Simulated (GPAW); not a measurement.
# TiSeS (P3m1) in GPAW: convergence with density grid spacing (A)

Aim: find how far density grid spacing (A) must go before the results for TiSeS settle, at r2SCAN. This setting moves, with any that are tied to it; all else stays.

All numbers are computed with GPAW 26.7.0; they aren't measurements. Logs are shortened: lines on timing, memory, paths and dates and some standing lists are left out, and cuts for length are marked. The log counts tension as positive stress, the text compression.

## Step 1: The structure

It takes space group P3m1 (No. 156, trigonal). Conventional cell: a = 3.488 Å, b = 3.488 Å, c = 6.182 Å, α = 90.00°, β = 90.00°, γ = 120.00°. Se (site symmetry 3m) is surrounded by 3 Ti at 2.57 Å. Around Ti (site symmetry 3m) lie 3 S at 2.41 Å and 3 Se at 2.57 Å. S (site symmetry 3m) is surrounded by 3 Ti at 2.41 Å.

The cell comes from a database or a generator and needn't be the stable form of this composition.

## Step 2: With density grid spacing (A) 0.24

File run.py:

```python
from ase.dft.bandgap import bandgap
from ase.io import read, write
from ase.units import GPa
from gpaw import GPAW, PW

atoms = read('POSCAR')

calc = GPAW(mode=PW(600),
            h=0.24,
            xc='MGGA_X_R2SCAN+MGGA_C_R2SCAN',
            kpts={'size': (7, 7, 4), 'gamma': True},
            occupations={'name': 'fermi-dirac', 'width': 0.05},
            nbands=24,
            convergence={'density': 1e-05, 'energy': 1e-05},
            maxiter=100,
            txt='gpaw.txt')
atoms.calc = calc
energy = atoms.get_potential_energy()
forces = atoms.get_forces()
stress = atoms.get_stress()
calc.write('gs.gpw')
write('result.traj', atoms)
print(f'Energy: {energy:.6f} eV')
print('Forces (eV/A):')
print(forces.round(4))
print('Stress (GPa):', (stress / GPa).round(3))
print('Fermi level:', round(calc.get_fermi_level(), 4), 'eV')
print(f'Gap: {bandgap(calc)[0]:.4f} eV, direct: {bandgap(calc, direct=True)[0]:.4f} eV')
```

File POSCAR:

```
TiSeS
1.0
    3.4882679803      0.0000000000      0.0000000000
   -1.7441339901      3.0209286861      0.0000000000
    0.0000000000      0.0000000000      6.1818937500
Se Ti S
1 1 1
Direct
    0.6666666667      0.3333333333      0.2432106800
    0.3333333333      0.6666666667      0.9859768000
    0.0000000000      0.0000000000      0.7708135100
```

Potentials or basis: GPAW PAW data sets (gpaw-data 1.2.1), pw.

Run with:

```sh
$ OMP_NUM_THREADS=1 python run.py
```

Wall time 38 s (1 thread of Intel Xeon Platinum 8488C (Sapphire Rapids), shared host); peak memory 0.31 GiB.

Results:

* Free energy: -36.0421 eV
* Pressure: -0.1 GPa
* Largest force: 0.062 eV/Å
* Band gap on the k mesh: none (metal or under the smearing width)

## Step 3: With density grid spacing (A) 0.2

Edit run.py of step 2 so:

```diff
@@ -8,3 +8,3 @@
 calc = GPAW(mode=PW(600),
-            h=0.24,
+            h=0.2,
             xc='MGGA_X_R2SCAN+MGGA_C_R2SCAN',
```

POSCAR is that of step 2.

Potentials or basis: GPAW PAW data sets (gpaw-data 1.2.1), pw.

Run with:

```sh
$ OMP_NUM_THREADS=1 python run.py
```

Wall time 50 s (1 thread of Intel Xeon Platinum 8488C (Sapphire Rapids), shared host); peak memory 0.32 GiB.

What came out:

| Item | Value |
| --- | --- |
| Free energy | -36.0468 eV |
| Pressure | 0.0 GPa |
| Largest force | 0.057 eV/Å |
| Band gap on the k mesh | none (metal or under the smearing width) |

## Step 4: With density grid spacing (A) 0.17

Edit run.py of step 3 so:

```diff
@@ -8,3 +8,3 @@
 calc = GPAW(mode=PW(600),
-            h=0.2,
+            h=0.17,
             xc='MGGA_X_R2SCAN+MGGA_C_R2SCAN',
```

POSCAR is that of step 3.

Run with:

```sh
$ OMP_NUM_THREADS=1 python run.py
```

Wall time 88 s (1 thread of Intel Xeon Platinum 8488C (Sapphire Rapids), shared host); peak memory 0.33 GiB.

Results:

| Property | Result |
| --- | --- |
| Free energy | -36.0482 eV |
| Pressure | 0.0 GPa |
| Largest force | 0.058 eV/Å |
| Band gap on the k mesh | none (metal or under the smearing width) |

## Step 5: With density grid spacing (A) 0.15

Edit run.py of step 4 so:

```diff
@@ -8,3 +8,3 @@
 calc = GPAW(mode=PW(600),
-            h=0.17,
+            h=0.15,
             xc='MGGA_X_R2SCAN+MGGA_C_R2SCAN',
```

POSCAR is that of step 4.

Run with:

```sh
$ OMP_NUM_THREADS=1 python run.py
```

It took 96 s on 1 thread of Intel Xeon Platinum 8488C (Sapphire Rapids), shared host; peak memory 0.34 GiB.

Results (log left out):

```
Free energy            : -36.0489 eV
Pressure               : 0.0 GPa
Largest force          : 0.058 eV/Å
Band gap on the k mesh : none (metal or under the smearing width)
```

## Step 6: With density grid spacing (A) 0.13

Edit run.py of step 5 so:

```diff
@@ -8,3 +8,3 @@
 calc = GPAW(mode=PW(600),
-            h=0.15,
+            h=0.13,
             xc='MGGA_X_R2SCAN+MGGA_C_R2SCAN',
```

POSCAR is that of step 5.

Potentials or basis: GPAW PAW data sets (gpaw-data 1.2.1), pw.

Run with:

```sh
$ OMP_NUM_THREADS=1 python run.py
```

It took 2.6 min on 1 thread of Intel Xeon Platinum 8488C (Sapphire Rapids), shared host; peak memory 0.36 GiB.

It converged, with:

```
Free energy            : -36.0493 eV
Pressure               : 0.0 GPa
Largest force          : 0.058 eV/Å
Band gap on the k mesh : none (metal or under the smearing width)
```

## Step 7: With density grid spacing (A) 0.11

Edit run.py of step 6 so:

```diff
@@ -8,3 +8,3 @@
 calc = GPAW(mode=PW(600),
-            h=0.13,
+            h=0.11,
             xc='MGGA_X_R2SCAN+MGGA_C_R2SCAN',
```

POSCAR is that of step 6.

Run with:

```sh
$ OMP_NUM_THREADS=1 python run.py
```

Run time: 3.1 min. Hardware: 1 thread of Intel Xeon Platinum 8488C (Sapphire Rapids), shared host; peak memory 0.41 GiB.

It converged, with:

* Free energy: -36.0497 eV
* Pressure: 0.0 GPa
* Largest force: 0.058 eV/Å
* Band gap on the k mesh: none (metal or under the smearing width)

## Step 8: With density grid spacing (A) 0.09

Edit run.py of step 7 so:

```diff
@@ -8,3 +8,3 @@
 calc = GPAW(mode=PW(600),
-            h=0.11,
+            h=0.09,
             xc='MGGA_X_R2SCAN+MGGA_C_R2SCAN',
```

POSCAR is that of step 7.

Potentials or basis: GPAW PAW data sets (gpaw-data 1.2.1), pw.

Run with:

```sh
$ OMP_NUM_THREADS=1 python run.py
```

gpaw.txt:

```text
__  _  _
 | _ |_)|_||  |
 |__||  | ||/\| - 26.7.0

Input parameters:
  mode=PW(ecut=600.0),
  convergence={'density': 1e-05, 'energy': 1e-05},
  h=0.09,
  kpts=MonkhorstPack(size=(7, 7, 4), gamma=True),
  maxiter=100,
  nbands=24,
  occupations=Occupations(name='fermi-dirac', width=0.05),
  xc=XC(name='MGGA_X_R2SCAN+MGGA_C_R2SCAN')

Diagonalizing LCAO Hamiltonian
Converting LCAO to pw mode

         Ti

       S

            Se

Atoms  # Å, Bohr magnetons
|   | symbol |         x |        y |        z |    initial magnetic moments |
|---|--------|-----------|----------|----------|-----------------------------|
| 0 |     Se |  1.744134 | 1.006976 | 1.503503 | ( 0.0000,  0.0000,  0.0000) |
| 1 |     Ti | -0.000000 | 2.013952 | 6.095204 | ( 0.0000,  0.0000,  0.0000) |
| 2 |      S |  0.000000 | 0.000000 | 4.765087 | ( 0.0000,  0.0000,  0.0000) |

Unit cell  # Å
| periodic |         x |        y |        z |  lengths |     angles |
|----------|-----------|----------|----------|----------|------------|
|      yes |  3.488268 | 0.000000 | 0.000000 | 3.488268 |  90.000000 |
|      yes | -1.744134 | 3.020929 | 0.000000 | 3.488268 |  90.000000 |
|      yes |  0.000000 | 0.000000 | 6.181894 | 6.181894 | 120.000000 |

Number of symmetries: 6
Symmetry operations  # r_c * U_cc + t_c -> r_c
|   | kind |            matrix            |
|---|------|------------------------------|
| 0 |  σ   |  1, 1, 0,  0,-1, 0,  0, 0, 1 |
| 1 |  E   |  1, 0, 0,  0, 1, 0,  0, 0, 1 |
| 2 |  C3  |  0, 1, 0, -1,-1, 0,  0, 0, 1 |
| 3 |  σ   |  0,-1, 0, -1, 0, 0,  0, 0, 1 |
| 4 |  σ   | -1, 0, 0,  1, 1, 0,  0, 0, 1 |
| 5 |  C3  | -1,-1, 0,  1, 0, 0,  0, 0, 1 |

BZ-sampling:
  Number of BZ points: 196
  Number of IBZ points: 28

  Monkhorst-Pack size: [7, 7, 4]
  Monkhorst-Pack shift: [0.0, 0.0, 0.125]

K-points  # in reciprocal-cell coordinates
|     |                                coordinates |     weight |
|-----|--------------------------------------------|------------|
|   0 | (  0.00000000,   0.00000000,   0.00000000) | 0.00510204 |
|   1 | (  0.00000000,   0.00000000,   0.25000000) | 0.01020408 |
|   2 | (  0.00000000,   0.00000000,   0.50000000) | 0.00510204 |
|   3 | (  0.14285714,   0.00000000,  -0.25000000) | 0.03061224 |
|   4 | (  0.14285714,   0.00000000,   0.00000000) | 0.03061224 |
|   5 | (  0.14285714,   0.00000000,   0.25000000) | 0.03061224 |
|   6 | (  0.14285714,   0.00000000,   0.50000000) | 0.03061224 |
|   7 | (  0.28571429,  -0.14285714,   0.00000000) | 0.03061224 |
|   8 | (  0.28571429,  -0.14285714,   0.25000000) | 0.06122449 |
|   9 | (  0.28571429,  -0.14285714,   0.50000000) | 0.03061224 |
| ... |                                            |            |
|  27 | (  0.42857143,   0.42857143,   0.50000000) | 0.03061224 |

Plane wave coefficients: 2189
Cutoff: 600.0 eV

Spin-components: 1 (collinear spins)
Bands:           24
Projectors:      16
Spin-degeneracy: 2
Datatype:        complex128

Parallelization:
  kpt:    1
  domain: 1
  band:   1

Density:
  Valence electrons: 24.0
  Components: 1
  Grid points: [40 40 70]
  Charge: 0.0  # |e|

Potential:
  Grid points: [40 40 70]

species:
  Se:
    name:    Selenium
    Z:       34.0
    valence: 6
    core:    28
    charge:  0.0  # [|e|]
    compensation charges:
      type: gauss
      rc: 0.27  # [Å]
      lmax: 2
    cutoffs:
      filter: 1.77  # [Å]
      core: 2.67  # [Å]
    projectors
    | kind |    occ | energy [eV] | rcut [Å] |
    |------|--------|-------------|----------|
    |   4s |  2.000 |     -17.277 |    0.847 |
    |   4p |  4.000 |      -6.512 |    1.005 |
    |    s |        |       9.935 |    0.847 |
    |    p |        |      20.699 |    1.005 |
    |    d |        |       0.000 |    0.847 |

    Using partial waves for Se as LCAO basis

  Ti:
    name:    Titanium
    Z:       22.0
    valence: 12
    core:    10
    charge:  0.0  # [|e|]
    compensation charges:
      type: gauss
      rc: 0.38  # [Å]
      lmax: 2
    cutoffs:
      filter: 2.23  # [Å]
      core: 1.02  # [Å]
    projectors
    | kind |    occ | energy [eV] | rcut [Å] |
    |------|--------|-------------|----------|
    |   3s |  2.000 |     -62.623 |    1.270 |
    |   4s |  2.000 |      -4.466 |    1.270 |
    |   3p |  6.000 |     -38.862 |    1.058 |
    |   4p |  0.000 |      -1.466 |    1.058 |
    |   3d |  2.000 |      -4.258 |    1.058 |
    |    d |        |      22.953 |    1.058 |

    Using partial waves for Ti as LCAO basis

  S:
    name:    Sulfur
    Z:       16.0
    valence: 6
    core:    10
    charge:  0.0  # [|e|]
    compensation charges:
      type: gauss
      rc: 0.24  # [Å]
      lmax: 2
    cutoffs:
      filter: 1.77  # [Å]
      core: 1.66  # [Å]
    projectors
    | kind |    occ | energy [eV] | rcut [Å] |
    |------|--------|-------------|----------|
    |   3s |  2.000 |     -17.254 |    0.974 |
    |   3p |  4.000 |      -7.008 |    0.979 |
    |    s |        |       9.957 |    0.974 |
    |    p |        |      20.203 |    0.979 |
    |    d |        |       0.000 |    0.900 |

    Using partial waves for S as LCAO basis

Reference energy: -100185.166310  # eV

eigensolver:
  PPCG
  Converge bands: occupied
  niter=2

density mixing:
  MSR1-Mixer
  Pratt-step length: 0.05
  Maximum mixing coefficient: 0.75
  Old densities: 10
  SVD Regularization: 0.005
  Good broyden scale: 1.0
  Trust region scale: 1.0
  Backstep threshold: 4.0
  History deletion threshold: 6.0
  Fourier metric: weight=20.0, sigma=0.015

occupation numbers:
  Fermi-Dirac:
    width: 0.0500  # eV

poisson solver:
  ecut: 4800.0  # eV

xc functional:
  name: MGGA_X_R2SCAN+MGGA_C_R2SCAN with 2 nearest neighbor stencil

convergence criteria:
- Maximum integral of absolute [dens]ity change: 1e-05 electrons / valence electron
- Maximum [total energy] change in last 3 cyles: 1e-05 eV / valence electron
- Maximum integral of absolute [eigenst]ate change: 4e-08 eV^2 / valence electron
maximum number of iterations: 100

SCF iterations
|iter     | |      energy | eigst |  dens |
|---------|-|-------------|-------|-------|
|iter:   1| |  -43.093069 | +0.06 |       |
|iter:   2| |  -36.530906 | -1.37 | -1.08 |
|iter:   3| |  -92.819009 | +0.77 | -1.07 |
|iter:   4| |  -35.283330 | -0.50 | -0.16 |
|iter:   5| |  -36.175209 | -1.52 | -1.47 |
|iter:   6| |  -36.067079 | -2.42 | -1.40 |
|iter:   7| |  -36.043893 | -2.76 | -1.67 |
|iter:   8| |  -36.046452 | -3.77 | -2.48 |
|iter:   9| |  -36.045927 | -4.76 | -2.67 |
|iter:  10| |  -36.045929 | -5.27 | -3.07 |
|iter:  11| |  -36.045946c| -6.37 | -3.49 |
|iter:  12| |  -36.045942c| -7.03 | -3.94 |
|iter:  13| |  -36.045942c| -7.50c| -4.88 |
|iter:  14| |  -36.045942c| -8.20c| -5.39c|

Converged in 14 steps
Energy contributions relative to reference atoms: (reference = -100185.166310)

Energy contributions:
  Kinetic:          16.697179
  Coulomb:         -18.439894
  Zero:             -0.231233
  External:          0.000000
  Xc:              -34.068007
  Entropy:          -0.007973
  Spinorbit:         0.000000
  ----------------------------
  Free energy:     -36.049929
  Extrapolated:    -36.045942

dipole moment: (-5.821727, -9.537758, 17.746655)  # |e|*Ang

Fermi level: 5.459
Eigenvalues  # (at kpt = [0.000, 0.000, 0.000])
| band index |      eig [eV] | occ [0-2] |
|------------|---------------|-----------|
|          0 |       -54.883 |     2.000 |
|        ... |               |           |
|          2 |       -30.029 |     2.000 |
|          3 |       -30.029 |     2.000 |
|          4 |        -9.115 |     2.000 |
|          5 |        -7.708 |     2.000 |
|          6 |         0.005 |     2.000 |
|          7 |         2.297 |     2.000 |
[... 8 lines left out ...]
|         16 |         8.902 |     0.000 |
|         17 |        11.649 |     0.000 |
|        ... |               |           |
|         23 |        18.011 |     0.000 |

No gap
No difference between direct/indirect transitions

Forces  # eV/Ang
|        x |        y |        z |
|----------|----------|----------|
|  0.00000 |  0.00000 |  0.05842 |  # Se   0
| -0.00000 |  0.00000 | -0.00492 |  # Ti   1
|  0.00000 | -0.00000 | -0.05349 |  # S    2

Stress tensor  # eV/Ang^3
|         x |         y |         z |
|-----------|-----------|-----------|
|  0.000124 | -0.000000 | -0.000000 |
| -0.000000 |  0.000124 |  0.000000 |
| -0.000000 |  0.000000 | -0.000615 |

# Writing to gs.gpw (mode='')
```

stdout:

```text
Energy: -36.045942 eV
Forces (eV/A):
[[ 0.      0.      0.0584]
 [-0.      0.     -0.0049]
 [ 0.     -0.     -0.0535]]
Stress (GPa): [ 0.02   0.02  -0.098  0.    -0.    -0.   ]
Fermi level: 5.4595 eV
Gap: 0.0000 eV, direct: 0.0000 eV
```

It took 6.9 min on 1 thread of Intel Xeon Platinum 8488C (Sapphire Rapids), shared host; peak memory 0.51 GiB.

What came out:

* Free energy: -36.0499 eV
* Pressure: 0.0 GPa
* Largest force: 0.058 eV/Å
* Band gap on the k mesh: none (metal or under the smearing width)

## Step 9: Result

```tsv
density grid spacing (A)	energy less the tightest run, at zero smearing (meV/atom)	pressure (GPa)	largest force (eV/Å)	SCF cycles	CPU time (s)	peak memory (GiB)
0.24	2.62	-0.11	0.062	14	38	0.31
0.2	1.05	0.00	0.057	14	50	0.32
0.17	0.56	0.01	0.058	14	88	0.33
0.15	0.35	0.02	0.058	14	96	0.34
0.13	0.20	0.02	0.058	14	160	0.36
0.11	0.07	0.02	0.058	14	180	0.41
0.09	0.00	0.02	0.058	14	410	0.51
```

Against the tightest run, the energy stays within 1 meV/atom from 0.17 on; the pressure stays within 0.1 GPa from 0.2 on; the largest force stays within 0.005 eV/Å from 0.24 on. The tightest run that finished is the yardstick and may itself not be fully converged.

Caveats: the PAW data sets were made with another functional, which shifts forces and pressure a little.
